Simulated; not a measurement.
**¹²³Sb nuclear quadrupole resonance in Cu3SbS3**

Cell: a computed structure from the Materials Project (it need not be an observed phase).

Space group I-43m (No. 217); a = 10.0873 Å.

| site | Wyckoff | site symmetry | x | y | z |
| --- | --- | --- | --- | --- | --- |
| Cu1 | 12e | 2.mm | 0.0000 | 0.0000 | 0.8159 |
| Cu2 | 12d | -4.. | 0.0000 | 0.5000 | 0.2500 |
| Sb | 8c | .3m | 0.2250 | 0.7750 | 0.2250 |
| S | 24g | ..m | 0.3581 | 0.1128 | 0.1128 |

One atom of each set is listed; the run and its k-mesh use a cell of 28 atoms with edges of 8.74, 8.74, 8.74 Å.

Level of theory: DFT, PBE, plane waves and PAW, scalar-relativistic, 420 eV cutoff, Γ-centred 5×5×5 k-points, Fermi–Dirac smearing 0.05 eV.

¹²³Sb: I = 7/2, Q = -692.0 mb (year-2017 value). Static lattice, zero field.

Q: The simulated lines lie at 25.7, 51.4, 77.0 MHz. What are |C_Q|, η and |V_zz| at Sb?

A: For I = 7/2 and η = 0 the lines are |C_Q|/14 times 1, 2 and 3; η shifts the lowest up most. Here |C_Q| = 360 MHz, η = 0.00 and |V_zz| = 21.5 × 10²¹ V/m². The calculation gives V_zz negative; the lines don't show the sign. The site has 3 S at 2.46 Å.

An axis of threefold or higher order runs through Sb, so V_zz lies along it and η is zero.

With no gap above 0.1 eV, as in a metal, the gradients can converge slowly in k. Without spin–orbit coupling (the program notes it for Sb) the gradients can shift by some per cent, and by up to a factor of two, as the program warns. With these PAW files V_zz is typically within 2 to 3 % of all-electron values, but misses above 10 % occur on Sb. Semilocal functionals make gaps too small and can close them, so the real compound need not be a metal.

The run behind this (28 atoms in its input) took 5 min on one thread of Arm Neoverse V1. Launch command: `dft run input.yaml --threads 1 --pin off --max-ram 2560MiB --backend cpu --events-out ev --progress --plain --runs-dir out`. The host was shared with other jobs. The program was a development build.
